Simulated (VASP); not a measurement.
# TiO2 (Anatase) (I4_1/amd) in VASP: further runs

The runs below take TiO2 (Anatase) through single point, with PBE.

Program: VASP 6.6.1. These are calculated values, not measurements. Logs are shortened: lines on timing, memory, paths and dates and some standing lists are left out, and cuts for length are marked.

### 1 Starting point

The structure is tetragonal, space group I4_1/amd (No. 141). Conventional cell: a = 3.784 Å, b = 3.784 Å, c = 9.515 Å, α = 90.00°, β = 90.00°, γ = 90.00°. Ti (site symmetry -4m2) has 6 O at 1.93 to 1.98 Å as nearest neighbours. O (site symmetry 2mm) has 3 Ti at 1.93 to 1.98 Å as nearest neighbours.

### 2 Single point, PBE

The input, INCAR:

```
SYSTEM = TiO2
ADDGRID = .FALSE.
ALGO = Normal
EDIFF = 1E-7
ENCUT = 650
GGA = PE
ISIF = 2
ISMEAR = 0
LASPH = .TRUE.
LCHARG = .FALSE.
LREAL = .FALSE.
LWAVE = .FALSE.
NELM = 100
PREC = Accurate
SIGMA = 0.05
```

The input, KPOINTS:

```
k-points
0
G
  3 3 3
  0 0 0
```

The input, POSCAR:

```
TiO2
1.0
   -1.8921000000      1.8921000000      4.7573000000
    1.8921000000     -1.8921000000      4.7573000000
    1.8921000000      1.8921000000     -4.7573000000
Ti O
2 4
Direct
    0.7500000000      0.2500000000      0.5000000000
    0.0000000000      0.0000000000      0.0000000000
    0.7919000000      0.7919000000      0.0000000000
    0.5419000000      0.0419000000      0.5000000000
    0.9581000000      0.4581000000      0.5000000000
    0.2081000000      0.2081000000      0.0000000000
```

Potentials or basis: VASP PAW PBE potentials, release 64 (Ti, O).

Started as:

```
$ cat potpaw_PBE.64/Ti/POTCAR potpaw_PBE.64/O/POTCAR > POTCAR
$ mpirun -np 1 vasp_std > vasp.out
```

OUTCAR:

```text
SYSTEM = TiO2
   EDIFF = 1E-7
   ENCUT = 650
   GGA = PE
   ISIF = 2
   ISMEAR = 0
   LASPH = .TRUE.
   LREAL = .FALSE.
   NELM = 100
   PREC = Accurate

 Found      6 irreducible k-points:

 Following reciprocal coordinates:
            Coordinates               Weight
  0.000000  0.000000  0.000000      1.000000
  0.333333  0.000000  0.000000      8.000000
  0.333333  0.333333  0.000000      8.000000
 -0.333333  0.333333  0.000000      4.000000
 -0.333333  0.333333  0.333333      4.000000
 -0.333333 -0.333333  0.333333      2.000000
   k-points           NKPTS =      6   k-points in BZ     NKDIM =      6   number of bands    NBANDS=     20
   number of dos      NEDOS =    301   number of ions     NIONS =      6
   total plane-waves  NPLWV = 110592
   dimension x,y,z NGX =    48 NGY =   48 NGZ =   48
   dimension x,y,z NGXF=    96 NGYF=   96 NGZF=   96
   ions per type =               2   4
   NGX,Y,Z   is equivalent  to a cutoff of  14.62, 14.62, 14.62 a.u.
   NGXF,Y,Z  is equivalent  to a cutoff of  29.24, 29.24, 29.24 a.u.
 SYSTEM =  TiO2
   PREC   = accura    normal or accurate (medium, high low for compatibility)
   ISTART =      0    job   : 0-new  1-cont  2-samecut
   ICHARG =      2    charge: 1-file 2-atom 10-const
   ISPIN  =      1    spin polarized calculation?
   LNONCOLLINEAR =      F non collinear calculations
   LSORBIT =      F    spin-orbit coupling
   LASPH  =      T    aspherical Exc in radial PAW
   ENCUT  =  650.0 eV  47.77 Ry    6.91 a.u.  11.35 11.35 11.35*2*pi/ulx,y,z
   NELM   =    100;   NELMIN=  2; NELMDL= -5     # of ELM steps
   EDIFF  = 0.1E-06   stopping-criterion for ELM
   LREAL  =      F    real-space projection
   EDIFFG = 0.1E-05   stopping-criterion for IOM
   NSW    =      0    number of steps for IOM
   IBRION =     -1    ionic relax: 0-MD 1-quasi-New 2-CG
   NFREE  =      0    steps in history (QN), initial steepest desc. (CG)
   ISIF   =      2    stress and relaxation
   ISYM   =      2    0-nonsym 1-usesym 2-fastsym
   POTIM  = 0.5000    time-step for ionic-motion
   TEBEG  =    0.0;   TEEND  =   0.0 temperature during run
   PSTRESS=    0.0 pullay stress
   NELECT =      32.0000    total number of electrons
   NUPDOWN=      -1.0000    fix difference up-down
   EMIN   =  10.00;   EMAX   =-10.00  energy-range for DOS
[... 5 lines left out ...]
     AMIX     =   0.40;   BMIX     =  1.00
     AMIX_MAG =   1.60;   BMIX_MAG =  1.00
  volume/ion in A,a.u.               =      11.35        76.62
  Fermi-wavevector in a.u.,A,eV,Ry     =   1.272590  2.404847 22.034444  1.619486
  Thomas-Fermi vector in A             =   2.405460
   LORBIT       =      0    0 simple, 1 ext, 2 COOP (PROOUT), +10 PAW based schemes
   GGA     = PE    functional components
   LHFCALC =     F    Hartree Fock is set to
   AEXX    =    0.0000 exact exchange contribution
   IVDW    =     0    specifies the selected vdW correction
   LEPSILON=     F    determine dielectric tensor
   LRPA    =     F    only Hartree local field effects (RPA)
 non-spin polarized calculation
 Gauss-broadening in eV      SIGMA  =   0.05
  energy-cutoff  :      650.00
  volume of cell :       68.13
 maximum number of plane-waves:      2581
 NGX is ok and might be reduce to    48
   NGX = 23   NGY = 23   NGZ = 23

 number of electron      31.9999996 magnetization

 Free energy of the ion-electron system (eV)
  ---------------------------------------------------
  ext. energy  EPLUGINS =         0.00000000
  ---------------------------------------------------
  free energy    TOTEN  =       -52.94997451 eV

  energy without entropy =      -52.94997451  energy(sigma->0) =      -52.94997451

 E-fermi :   0.8315     XC(G=0): -10.5247

 val. band max:        0.5889086782   @ k =  -0.3333   0.3333   0.0000
 cond. band min:       2.6463125260   @ k =   0.0000   0.0000   0.0000
 fundamental gap:      2.0574038478
 Fermi energy:         0.8315429560

 k-point     1 :       0.0000    0.0000    0.0000
  band No.  band energies     occupation
      1     -17.0031      2.00000
      2     -15.9554      2.00000
      3     -15.9434      2.00000
      4     -15.4770      2.00000
      5      -3.2763      2.00000
      6      -3.1582      2.00000
[... 12 lines left out ...]
     19       4.4782      0.00000
     20       4.4785      0.00000

 k-point     2 :       0.3333    0.0000    0.0000
  band No.  band energies     occupation
      1     -16.6135      2.00000
      2     -15.7971      2.00000
      3     -15.7794      2.00000
      4     -15.4743      2.00000
      5      -3.9514      2.00000
      6      -3.2011      2.00000
[... 12 lines left out ...]
     19       4.0598      0.00000
     20       4.1144      0.00000

 k-point     3 :       0.3333    0.3333    0.0000
  band No.  band energies     occupation
      1     -16.0765      2.00000
      2     -15.8009      2.00000
      3     -15.5720      2.00000
      4     -15.4675      2.00000
      5      -4.0010      2.00000
      6      -3.9137      2.00000
[... 12 lines left out ...]
     19       3.9926      0.00000
     20       4.1689      0.00000

 k-point     4 :      -0.3333    0.3333    0.0000
  band No.  band energies     occupation
      1     -16.2261      2.00000
      2     -15.6426      2.00000
      3     -15.6403      2.00000
      4     -15.3935      2.00000
      5      -4.0420      2.00000
      6      -3.7840      2.00000
[... 12 lines left out ...]
     19       3.9910      0.00000
     20       4.3260      0.00000

 k-point     5 :      -0.3333    0.3333    0.3333
  band No.  band energies     occupation
      1     -16.4372      2.00000
      2     -15.9578      2.00000
      3     -15.7237      2.00000
      4     -15.5713      2.00000
      5      -4.0302      2.00000
      6      -3.0318      2.00000
[... 12 lines left out ...]
     19       4.0258      0.00000
     20       4.0715      0.00000

 k-point     6 :      -0.3333   -0.3333    0.3333
  band No.  band energies     occupation
      1     -16.7420      2.00000
      2     -16.2233      2.00000
      3     -15.8415      2.00000
      4     -15.6179      2.00000
      5      -3.0909      2.00000
      6      -3.0909      2.00000
[... 12 lines left out ...]
     19       4.2771      0.00000
     20       4.2771      0.00000

------------------------ aborting loop because EDIFF is reached ----------------------------------------

  FORCE on cell =-STRESS in cart. coord.  units (eV):
  Direction    XX          YY          ZZ          XY          YZ          ZX
  --------------------------------------------------------------------------------------
  -------------------------------------------------------------------------------------
  Total        3.0613200      3.0613200      4.0809450      0.0000000     -0.0000000      0.0000000
  in kB       71.9963705     71.9963705     95.9759954      0.0000000     -0.0000000      0.0000000
  external PRESSURE =      79.9895788 kB  Pullay stress =       0.0000000 kB

 VOLUME and BASIS-vectors are now :
 -----------------------------------------------------------------------------
  energy-cutoff  :      650.00
  volume of cell :       68.13
      direct lattice vectors                 reciprocal lattice vectors
    -1.892100000  1.892100000  4.757300000     0.000000000  0.264256646  0.105101633
     1.892100000 -1.892100000  4.757300000     0.264256646  0.000000000  0.105101633
     1.892100000  1.892100000 -4.757300000     0.264256646  0.264256646  0.000000000

 POSITION                                       TOTAL-FORCE (eV/Angst)
 -----------------------------------------------------------------------------------
      0.00000      1.89210      2.37865         0.000000      0.000000      0.000000
      0.00000      0.00000      0.00000         0.000000      0.000000      0.000000
      0.00000      0.00000      7.53461        -0.000000      0.000000     -0.247576
      0.00000      1.89210      0.39866         0.000000     -0.000000     -0.247576
      0.00000      1.89210      4.35864         0.000000     -0.000000      0.247576
      0.00000      0.00000      1.97999        -0.000000      0.000000      0.247576
 -----------------------------------------------------------------------------------
    total drift:                                0.000000     -0.000000      0.000000

  FREE ENERGIE OF THE ION-ELECTRON SYSTEM (eV)
  ---------------------------------------------------
  free  energy   TOTEN  =       -52.9499745071 eV

  energy  without entropy=      -52.9499745071  energy(sigma->0) =      -52.94997451
```

Run time: 27 s. Hardware: 1 thread of Intel Xeon Platinum 8488C (Sapphire Rapids), shared host; peak memory 0.3 GiB.

The run converged, but some of its settings lie outside the range that counts as converged, so its numbers aren't taken as properties of the crystal.

Results:

```
Free energy            : -52.9500 eV
Pressure               : 8.0 GPa
Largest force          : 0.248 eV/Å
Band gap on the k mesh : 2.06 eV, indirect (least direct gap 2.27 eV)
```

Caveat: the k mesh is coarse (spacing up to 0.78 Å⁻¹), so the values aren't converged; an odd mesh through Γ misses points on the zone boundary, where band edges often lie.

### 3 Single point, PBE

INCAR is that of step 2.

KPOINTS is that of step 2.

The input, POSCAR:

```
TiO2
1.0
   -1.8921000000      1.8921000000      4.7573000000
    1.8921000000     -1.8921000000      4.7573000000
    1.8921000000      1.8921000000     -4.7573000000
Ti O
2 4
Direct
    0.7634100000      0.2505420000      0.5022120000
    0.0240310000     -0.0225460000     -0.0109780000
    0.8032660000      0.7916050000      0.0039110000
    0.5255800000      0.0234350000      0.4817660000
    0.9615640000      0.4693800000      0.5068500000
    0.1853180000      0.2146180000     -0.0384270000
```

Potentials or basis: VASP PAW PBE potentials, release 64 (Ti, O).

Started as:

```
$ cat potpaw_PBE.64/Ti/POTCAR potpaw_PBE.64/O/POTCAR > POTCAR
$ mpirun -np 1 vasp_std > vasp.out
```

Wall time 54 s (1 thread of Intel Xeon Platinum 8488C (Sapphire Rapids), shared host); peak memory 0.31 GiB.

These settings aren't checked as converged: the numbers below hold their error.

Results:

```yaml
Free_energy: -52.5425 eV
Pressure: 11.3 GPa
Largest_force: 3.037 eV/Å
Band_gap_on_the_k_mesh: 2.34 eV, indirect (least direct gap 2.64 eV)
```

Caveat: the k mesh is coarse (spacing up to 0.78 Å⁻¹), so the values aren't converged; an odd mesh through Γ misses points on the zone boundary, where band edges often lie.

### 4 Single point, PBE

Edit INCAR of step 3 so:

```diff
@@ -4,3 +4,3 @@
 EDIFF = 1E-7
-ENCUT = 650
+ENCUT = 220
 GGA = PE
```

The input, KPOINTS:

```
k-points
0
G
  6 6 6
  0 0 0
```

The input, POSCAR:

```
TiO2
1.0
   -1.8921000000      1.8921000000      4.7573000000
    1.8921000000     -1.8921000000      4.7573000000
    1.8921000000      1.8921000000     -4.7573000000
Ti O
2 4
Direct
    0.7500000000      0.2500000000      0.5000000000
    0.0000000000      0.0000000000      0.0000000000
    0.7919000000      0.7919000000      0.0000000000
    0.5419000000      0.0419000000      0.5000000000
    0.9581000000      0.4581000000      0.5000000000
    0.2081000000      0.2081000000      0.0000000000
```

Started as:

```
$ cat potpaw_PBE.64/Ti/POTCAR potpaw_PBE.64/O/POTCAR > POTCAR
$ mpirun -np 1 vasp_std > vasp.out
```

Wall time 17 s (1 thread of Intel Xeon Platinum 8488C (Sapphire Rapids), shared host); peak memory 0.15 GiB.

The run converged, but a check on its numbers failed (symmetry, net force, bounds or a known fault of this set-up), so they aren't taken as properties of the crystal.

Caveat: the cutoff lies under the usual one of these potentials, so the numbers hold a large basis-set error; the pressure on the cell as given is tens of GPa.

### 5 For comparison

An earlier run on the cell as given: functional PBEsol; potentials or basis VASP PAW PBE potentials, release 64 (Ti_sv, O); cutoff 520 eV; k mesh 10 × 10 × 10; occupations fermi-dirac, width 0.05 eV; no spin polarisation.

- Pressure: -0.4 GPa
- Largest force: 0.012 eV/Å
- Band gap on the k mesh: 2.06 eV, indirect (least direct gap 2.40 eV)
